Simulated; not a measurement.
# CoO (R-3m): a series of runs

Runs on CoO. Level: PBE. Tasks: single point.

Everything below comes from runs of the program. Logs are shortened: lines on timing, memory, paths and dates and some standing lists are left out, and cuts for length are marked.

## (1) The structure

It takes space group R-3m (No. 166, trigonal). The conventional cell has a = 3.011 Å, b = 3.011 Å, c = 7.320 Å, α = 90.00°, β = 90.00°, γ = 120.00°. Around Co (site symmetry -3m) lie 6 O at 2.12 Å. Around O (site symmetry -3m) lie 6 Co at 2.12 Å.

The cell is a database's computed one.

## (2) Single point, PBE

Input file input.yaml:

```yaml
crystal:
  lattice:
    - [1.5054695445, 0.8691832468, 2.4399269062]
    - [-1.5054695445, 0.8691832468, 2.4399269062]
    - [0.0, -1.7383664936, 2.4399269062]
  atoms:
    - { symbol: Co, position: [0.0, 0.0, 0.0] }
    - { symbol: O, position: [0.5, 0.5, 0.5] }
hamiltonian:
  xc: pbe
  pseudopotentials: { kind: paw }
kpoints:
  mp_grid: { grid: [11, 11, 11] }
scf:
  occupations: { method: fermi_dirac, width: 0.05 }
output:
  forces: true
  stress: true
  eigenvalues: true
```

Potentials or basis: built-in PAW.

On the command line:

```sh
$ dft run input.yaml --threads 2 --pin off --max-ram 5632MiB --backend cpu --events-out ev --progress --plain --runs-dir out
```

The log of the run:

```text
Warning: RAYON_NUM_THREADS=2 ignored (pool sized by the plan → 2); use --threads N
Engine: dft, aarch64-unknown-linux-gnu
Pseudopotentials: kind: paw
Pseudopotential: Co, paw, valence charge 17, recommended cutoff 420 eV (normal), Co.paw
Pseudopotential: O, paw, valence charge 6, recommended cutoff 420 eV (normal), O.paw
Functional definition: PBE
  parameter kappa = 0.804
  parameter beta = 0.06672455060314922
  exchange = pbe_x(kappa = kappa, mu = beta*pi^2/3)
  correlation = pbe_c(beta = beta)
Crystal: 2 atoms, lattice volume = 19.156 Å³
Basis set: ecut = 420 eV, 339 PW (Γ), exchange–correlation on 48×48×48 points (8 copies of the dense FFT grid, shifted against one another)
Bands: 16, of which v1, the nominal top of the filled ones, is band 12 counted from 1 (11 counted from 0)
Symmetry: 12 space group operations
Space group: R-3m (ITA 166), of the structure as read, at distance tolerance 2.7e-5 Å
k-points: 146 of 1331
Non-local potential: Co, projectors of the file, l = 0: 3, l = 1: 2, l = 2: 3, l = 3: 1
Non-local potential: O, projectors of the file, l = 0: 2, l = 1: 2, l = 2: 1
PAW form: soft (Blöchl's): semilocal exchange-correlation on the pseudo side does not see the compensation charge
PAW one-centre angular grid: Co, 590 points (default); XC on 64 Gauss nodes
PAW one-centre angular grid: O, 110 points (default); XC on 64 Gauss nodes
Initial density: superposition of atomic densities (neutral atoms: chi_scale 0, normalization atom), corrected by the library's trained network
Initial wavefunctions: pseudopotential atomic-orbital guess
Functional: x = pbe(κ = 0.804, μ = 0.2195149727645171), c = pbe(β = 0.06672455060314922)
SCF iter   1: F=—  HF=-5691.635057 eV  |F-HF|=—  |Δ(HF+E_count)|=         —  Δρ=8.22e-3  dr2=3.63e-3  ethr=1.77e-3  ⟨swp⟩=5.2  Hψ=10034  notcnv=0
preconditioner: auto → none  [metal: Δε(μ)=0.007 eV  Ē_g=11.924 eV  σ=0.050 eV  W_gap=0.03  n_scr=8 (ndim 8)  ℏωp=32.9 eV  f_vac=0.000  D(μ)=3.72/eV (n_scr^D=64)  sad-step TF]
SCF iter   2: F=—  HF=-5691.635440 eV  |F-HF|=—  |Δ(HF+E_count)|=   3.83e-4  Δρ=4.53e-3  dr2=1.31e-3  ethr=1.58e-5  ⟨swp⟩=2.1  Hψ=4456  notcnv=0
SCF iter   3: F=—  HF=-5691.635438 eV  |F-HF|=—  |Δ(HF+E_count)|=   2.38e-6  Δρ=1.01e-3  dr2=6.81e-5  ethr=5.68e-6  ⟨swp⟩=1.0  Hψ=2334  notcnv=0
SCF iter   4: F=—  HF=-5691.635418 eV  |F-HF|=—  |Δ(HF+E_count)|=   1.94e-5  Δρ=3.24e-4  dr2=4.81e-6  ethr=2.96e-7  ⟨swp⟩=2.7  Hψ=3899  notcnv=0
SCF iter   5: F=—  HF=-5691.635418 eV  |F-HF|=—  |Δ(HF+E_count)|=   1.52e-7  Δρ=1.11e-4  dr2=6.45e-7  ethr=2.09e-8  ⟨swp⟩=1.4  Hψ=2816  notcnv=0
SCF iter   6: F=-5691.635418 eV  HF=-5691.635418 eV  |F-HF|=5.84e-8  |Δ(HF+E_count)|=   6.75e-8  Δρ=2.93e-5  dr2=4.50e-8  ethr=4.35e-10  ⟨swp⟩=5.0  Hψ=10493  notcnv=0
SCF 1 converged in 6 iterations: F = -5691.635418 eV  dr2 = 4.50e-8
SCF converged after 6 iterations
Free energy (F): -5691.635418 eV
Harris-Foulkes:  -5691.635418 eV  (|F-HF|=5.84e-8)
Internal energy: -5691.603999 eV  (E = F + TS)
E sigma→0 (E₀):  -5691.619709 eV
Entropy (-TS):   -0.031420 eV (-15.710 meV/atom)
Fermi energy:    13.852819 eV
--- Per-component energies (eV) ---
  E_band       = -295.442147
  E_kinetic    = 619.152331
  E_local      = -3428.924221  (includes V_loc(G=0)·N_el)
  E_nonlocal   = 514.645082
  E_hartree    = 1412.132188
  E_xc         = -228.550057
  E_vxc        = -293.725269  (∫ρ·V_xc dr)
  E_paw        = -1677.377566  (= ΣΔE_a)
  E_vpaw       = -530.867126  (= ΣTr[D̂ρ^β])
  E_aug_tail   = 0.002520  (compensation charges beyond the density's cutoff)
  E_ewald      = -2902.684276
  E_smearing   = -0.031420  (= −TS)
  E_closure    = 0.000000  (closes the sum)
  Σ components = -5691.635418   (vs F -5691.635418, Δ=0.00e0)
--- Forces (eV/Å), atoms counted from 1 ---
  atom   1  Co    -0.00000000     0.00000000     0.00000000
  atom   2  O     -0.00000000     0.00000000    -0.00000000
  max |Σ_I F_I| component: 3.68e-30 eV/Å
--- Stress (GPa, compression-positive) ---
      -18.269850       0.000000      -0.000000
        0.000000     -18.269850      -0.000000
       -0.000000      -0.000000     -17.668271
  P = ⅓ Tr σ = -18.0693 GPa (-180.693 kbar)
--- Band table (eV; the first three rows and the last of 146) ---
  k-point 0: bands = ["-80.7193", "-44.0334", "-44.0334", "-44.0241", "-6.5873", "10.4479", "10.4479", "10.4944", "12.4434", "12.4434", "12.4797", "12.8409", "12.8409", "15.1603", "30.8375", "32.4269"]
  k-point 1: bands = ["-80.7191", "-44.0367", "-44.0339", "-44.0249", "-6.5040", "9.8380", "10.1563", "10.1978", "12.5290", "12.5538", "12.5856", "13.1515", "13.1541", "15.6934", "29.4043", "32.1368"]
  k-point 2: bands = ["-80.7183", "-44.0456", "-44.0351", "-44.0265", "-6.2719", "8.6258", "9.5896", "9.6313", "12.7150", "12.7419", "12.8007", "13.8225", "13.8233", "16.8472", "27.2907", "31.0603"]
  k-point 145: bands = ["-80.7152", "-44.0677", "-44.0419", "-44.0401", "-5.3549", "5.9625", "8.3338", "8.4149", "13.3135", "13.3576", "13.6264", "15.1399", "15.3974", "19.6453", "23.5132", "26.9720"]
```

Wall time 1.1 s (2 threads of Arm Neoverse V2, shared host); peak memory 0.32 GiB.

Results:

| Item | Value |
| --- | --- |
| Free energy | -5691.6354 eV |
| Pressure | -18.1 GPa |
| Band gap on the k mesh | none (metal or under the smearing width) |

Stress tensor (GPa, compression positive):
```
-18.27   0.00   0.00
  0.00 -18.27   0.00
  0.00   0.00 -17.67
```

Levels at points of the mesh, in eV from the Fermi level:
```csv
k point,band 9,band 10,band 11,band 12,band 13,band 14
"(0.00, 0.00, 0.00)",-1.41,-1.41,-1.37,-1.01,-1.01,1.31
```

Caveat: the pressure holds a Pulay correction of +0.7 GPa for the finite cutoff; an odd number of electrons without spin polarisation forces a metal; a magnetic or distorted state may lie lower; the run has no spin polarisation; semilocal functionals often make such compounds metallic where correlation or magnetic order opens a gap, which also shifts bond lengths. Spin polarisation is off, so any magnetic state and its effect on volume and gap are missing.

## (3) Single point, PBE, collinear spin, ferromagnetic start

input.yaml, as its differences from that of step 2:

```diff
@@ -6,3 +6,3 @@
   atoms:
-    - { symbol: Co, position: [0.0, 0.0, 0.0] }
+    - { symbol: Co, position: [0.0, 0.0, 0.0], spin: 2.0 }
     - { symbol: O, position: [0.5, 0.5, 0.5] }
@@ -11,2 +11,4 @@
   pseudopotentials: { kind: paw }
+magnetization:
+  spin_polarized: true
 kpoints:
```

Potentials or basis: built-in PAW.

On the command line:

```sh
$ dft run input.yaml --threads 2 --pin off --max-ram 5632MiB --backend cpu --events-out ev --progress --plain --runs-dir out
```

Wall time 5.3 s (2 threads of Arm Neoverse V2, shared host); peak memory 0.36 GiB.

The run converged. Its results:

```yaml
Free_energy: -5692.1170 eV
Pressure: 0.0 GPa
Band_gap_on_the_k_mesh: none (metal or under the smearing width)
Net_moment: 2.90 μB per cell
Absolute_moment: 2.92 μB per cell
Site_moments: Co +2.47; O +0.31 μB
```

Stress tensor (GPa, compression positive):
```
 0.11  0.00  0.00
 0.00  0.11  0.00
 0.00  0.00 -0.34
```

Levels at points of the mesh, in eV from the Fermi level:
Spin up:
| k point | band 10 | band 11 | band 12 | band 13 | band 14 | band 15 | band 16 | band 17 |
| --- | --- | --- | --- | --- | --- | --- | --- | --- |
| (0.00, 0.00, 0.00) | -3.18 | -3.11 | -3.11 | -3.06 | 0.95 | 16.75 | 18.00 | 18.00 |
Spin down:
```csv
k point,band 8,band 9,band 10,band 11,band 12,band 13
"(0.00, 0.00, 0.00)",-2.64,-1.13,-1.13,-1.11,0.07,0.07
```

Caveat: the pressure holds a Pulay correction of +0.7 GPa for the finite cutoff; a cell with one magnetic atom can't hold antiferromagnetic order, which such compounds often take; semilocal functionals often make such compounds metallic where correlation or magnetic order opens a gap, which also shifts bond lengths.

## (4) Single point, PBE, collinear spin, random start

input.yaml, as its differences from that of step 3:

```diff
@@ -6,3 +6,3 @@
   atoms:
-    - { symbol: Co, position: [0.0, 0.0, 0.0], spin: 2.0 }
+    - { symbol: Co, position: [0.0, 0.0, 0.0], spin: 1.71 }
     - { symbol: O, position: [0.5, 0.5, 0.5] }
```

On the command line:

```sh
$ dft run input.yaml --threads 2 --pin off --max-ram 5632MiB --backend cpu --events-out ev --progress --plain --runs-dir out
```

It took 5.2 s on 2 threads of Arm Neoverse V2, shared host; peak memory 0.36 GiB.

It converged, with:

| Quantity | Value |
| --- | --- |
| Free energy | -5692.1170 eV |
| Pressure | 0.0 GPa |
| Band gap on the k mesh | none (metal or under the smearing width) |
| Net moment | 2.90 μB per cell |
| Absolute moment | 2.92 μB per cell |
| Site moments | Co +2.47; O +0.31 μB |

Stress tensor (GPa, compression positive):
```
 0.11  0.00  0.00
 0.00  0.11  0.00
 0.00  0.00 -0.34
```

Levels at points of the mesh, in eV from the Fermi level:
Spin up:
```csv
k point,band 11,band 12,band 13,band 14,band 15,band 16
"(0.00, 0.00, 0.00)",-3.11,-3.11,-3.06,0.95,16.75,18.00
```
Spin down:
| k point | band 6 | band 7 | band 8 | band 9 | band 10 | band 11 | band 12 | band 13 | band 14 | band 15 |
| --- | --- | --- | --- | --- | --- | --- | --- | --- | --- | --- |
| (0.00, 0.00, 0.00) | -2.69 | -2.69 | -2.64 | -1.13 | -1.13 | -1.11 | 0.07 | 0.07 | 1.49 | 16.65 |

Caveat: the pressure holds a Pulay correction of +0.7 GPa for the finite cutoff; a cell with one magnetic atom can't hold antiferromagnetic order, which such compounds often take; semilocal functionals often make such compounds metallic where correlation or magnetic order opens a gap, which also shifts bond lengths. With open d or f shells a metallic result of PBE can be an artefact of self-interaction; +U or a hybrid may open a gap.

## (5) Overview

```tsv
spin	gap on the mesh (eV)	pressure (GPa)	moment (μB)
off	none	-18.1	-
collinear, ferromagnetic start	none	0.0	2.90
collinear, random start	none	0.0	2.90
```

Alike in all rows: task single point; level PBE; potentials or basis built-in PAW; cell as given; k mesh 11 × 11 × 11; cutoff (eV) 420; smearing fermi-dirac 0.05 eV.

Every run on the cell as given and a fine mesh finds a metal.

Caveats: semilocal functionals often make such compounds metallic where correlation or magnetic order opens a gap, which also shifts bond lengths; a cell with one magnetic atom can't hold antiferromagnetic order, which such compounds often take (some runs); an odd number of electrons without spin polarisation forces a metal (some runs); a magnetic or distorted state may lie lower (some runs).

Absolute energies hang on the potentials; compare differences alone.
